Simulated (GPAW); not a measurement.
Wanted: an ASE script for a GPAW 26.7.0 run.

| Property | Result |
| --- | --- |
| Task | band structure |
| Functional | PBE |
| Potentials or basis | GPAW PAW data sets (gpaw-data 1.2.1) |
| Cutoff | 800 eV |
| Basis | pw |
| k mesh | 5 × 5 × 5 |
| Occupations | fermi-dirac, width 0.05 eV |
| Spin | no spin polarisation |
| Maxiter | 150 |
| Band path | GLB1,BZGX,QFP1Z,LP |
| Band points | 60 |

The structure of Al2O3 lies in Al2O3.xyz:

```xyz
10
Lattice="2.3988000139 1.3849478338 4.4627087000 -2.3988000139 1.3849478338 4.4627087000 0.0000000000 -2.7698956675 4.4627087000" Properties=species:S:1:pos:R:3 pbc="T T T"
Al     0.0000000000      0.0000000001      9.2806242445
Al     0.0000000000      0.0000000000      4.1075018555
Al     0.0000000000      0.0000000001      6.6940630500
Al     0.0000000000      0.0000000000      0.0000000000
O     -0.6910107818     -1.2972982385      5.4640142376
O     -1.4689986218     -0.0502162279      7.9241118624
O      0.7779878400     -1.2470820105      7.9241118624
O     -0.7779878400      1.2470820106      5.4640142376
O      1.4689986218      0.0502162280      5.4640142376
O      0.6910107818      1.2972982386      7.9241118624
```

Measurements of this composition are mostly on another form, of space group No. 167.

These files were run (other wordings do the same):

run.py

```python
from ase.dft.bandgap import bandgap
from ase.io import read, write
from ase.units import GPa
from gpaw import GPAW, PW

atoms = read('Al2O3.xyz')

calc = GPAW(mode=PW(800),
            xc='PBE',
            kpts={'size': (5, 5, 5), 'gamma': True},
            occupations={'name': 'fermi-dirac', 'width': 0.05},
            nbands=44,
            convergence={'density': 1e-05, 'energy': 1e-05},
            maxiter=150,
            txt='gpaw.txt')
atoms.calc = calc
energy = atoms.get_potential_energy()
forces = atoms.get_forces()
stress = atoms.get_stress()
calc.write('gs.gpw')
write('result.traj', atoms)
print(f'Energy: {energy:.6f} eV')
print('Forces (eV/A):')
print(forces.round(4))
print('Stress (GPa):', (stress / GPa).round(3))
print('Fermi level:', round(calc.get_fermi_level(), 4), 'eV')
print(f'Gap: {bandgap(calc)[0]:.4f} eV, direct: {bandgap(calc, direct=True)[0]:.4f} eV')

path = atoms.cell.bandpath('GLB1,BZGX,QFP1Z,LP', npoints=60, eps=1e-4)
bs_calc = calc.fixed_density(kpts=path, symmetry='off', nbands=64,
                             convergence={'bands': 'CBM+6.0', 'eigenstates': 1e-6}, txt='bands.txt')
bs = bs_calc.band_structure()
bs.write('bs.json')
print(f'Gap on the path: {bandgap(bs_calc)[0]:.4f} eV')
```

Potentials or basis: GPAW PAW data sets (gpaw-data 1.2.1), pw.

Launch:

```sh
$ OMP_NUM_THREADS=1 python run.py
```

It gave:

```yaml
Pressure: 10.4 GPa
Largest_force: 0.336 eV/Å
Band_gap_on_the_k_mesh: 6.09 eV, indirect (least direct gap 6.10 eV)
Band_gap_along_the_path: 6.08 eV, indirect (least direct gap 6.10 eV)
```

It took 6.6 min on 1 thread of Arm Neoverse V1 (shared host), peak memory 0.75 GiB.
